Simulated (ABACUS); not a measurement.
BiBrO:

```xyz
6
Lattice="3.9160 0.0000 0.0000 0.0000 3.9160 0.0000 0.0000 0.0000 8.0770" Properties=species:S:1:pos:R:3 pbc="T T T"
Bi    1.9580    0.0000    6.8331
Bi    0.0000    1.9580    1.2439
Br    1.9580    0.0000    2.8027
Br    0.0000    1.9580    5.2743
O     1.9580    1.9580    0.0000
O     0.0000    0.0000    0.0000
```

Base run:

| Property | Result |
| --- | --- |
| Program | ABACUS 3.10.1 |
| Functional | PBEsol |
| Potentials or basis | PseudoDojo NC SR 0.4.1 PBEsol standard |
| Cutoff | 1143 eV |
| Density cutoff | 4572 eV |
| Basis | plane waves |
| k mesh | 7 × 7 × 4 |
| Occupations | fermi-dirac, width 0.05 eV |
| Spin | no spin polarisation |

Its results: band gap on the k mesh 2.08 eV, indirect (least direct gap 2.27 eV); pressure 0.4 GPa; largest force 0.248 eV/Å.

**Question.** The run is repeated on the same cell with these changes: k mesh from 7 × 7 × 4 to 6 × 6 × 3. What comes out?

**Answer.** Band gap on the k mesh 2.15 eV, indirect (least direct gap 2.42 eV); pressure 0.4 GPa; largest force 0.249 eV/Å.

Caveats: spin-orbit coupling is left out, which as a rule narrows the gap of such compounds by several tenths of an eV; an odd mesh through Γ misses points on the zone boundary, where band edges often lie.

Not every run made on this cell is shown here.

Wall time of the runs with 6 atoms in the input: PBEsol single point, 36 s on 4 MPI ranks of Intel Xeon 6975P-C (Granite Rapids); PBEsol band structure, 2.5 min on 4 MPI ranks of Intel Xeon at 2.5 GHz (Skylake/Cascade Lake). Launch command: `OMP_NUM_THREADS=1 mpirun -np 4 abacus > log`. Each time covers all that its run computed. The hosts were shared, so the times are rough.
